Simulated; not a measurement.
# Calculated ⁵¹V NMR of the central transition for Na3LiV4O12

Cell: a Materials Project structure (computed, not necessarily an observed phase), atoms as given.

Space group C2 (No. 5); a = 10.6012, b = 9.4228, c = 5.9249 Å, β = 109.24°.

```csv
site,Wyckoff,site symmetry,x,y,z
Na1,2a,2,0.5000,0.2114,0.0000
Na2,2b,2,0.5000,0.7885,0.5000
Na3,2b,2,0.5000,0.4155,0.5000
Li,2a,2,0.5000,0.5898,0.0000
V5,4c,1,0.2908,0.9072,0.0043
V7,4c,1,0.7116,0.0903,0.4999
O9,4c,1,0.3514,0.9952,0.7845
O11,4c,1,0.6448,0.0035,0.7134
O13,4c,1,0.3576,0.7444,0.0598
O15,4c,1,0.6469,0.2524,0.4352
O17,4c,1,0.1229,0.9037,0.9168
O19,4c,1,0.8794,0.1007,0.6055
```

One atom of each set is listed; the run and its k-mesh use a cell of 20 atoms with edges of 7.09, 7.09, 5.92 Å.

Method: Kohn–Sham DFT, PBE, plane waves and PAW, scalar-relativistic, 420 eV cutoff, Γ-centred 4×4×5 k-points, Fermi–Dirac smearing 0.02 eV.

⁵¹V has I = 7/2 and Q = -52.00 mb (Pyykkö 2018); at 18.8 T its Larmor frequency is ν₀ = 210.8 MHz. Only the quadrupole interaction is simulated: positions count from each site's isotropic chemical shift, and J coupling is left out, as are shift anisotropy and dipolar coupling, which fast spinning averages.

Task: What does the ⁵¹V spectrum (fast magic-angle spinning) show for each site?

Result: 

| site | first shell | C_Q (MHz) | η | P_Q (MHz) | δ_QIS (ppm) | breadth (kHz) |
| --- | --- | --- | --- | --- | --- | --- |
| V5 | 4 O at 1.68–1.83 Å | 5.87 | 0.54 | 6.15 | -2.17 | 1.06 |
| V7 | 4 O at 1.67–1.83 Å | 4.85 | 0.81 | 5.35 | -1.64 | 0.784 |

δ_QIS = −(ν_Q²/30ν₀²)[I(I+1) − 3/4](1 + η²/3) × 10⁶ ppm with ν_Q = 3|C_Q|/[2I(2I−1)]; it falls as 1/B₀² in ppm, and the breadth as 1/B₀ in kHz.

The largest force is 1.0 eV/Å, so the atoms aren't at the calculated equilibrium and relaxing them would move these values.

The run took 1.7 min of wall time (1.7 min of CPU time) and 0.81 GiB at its peak, on 1 thread of Arm Neoverse V2 (aarch64; 8 cores open to the job, memory cap 2.5 GiB, no GPU), a shared host with a load of 0.3 a core.
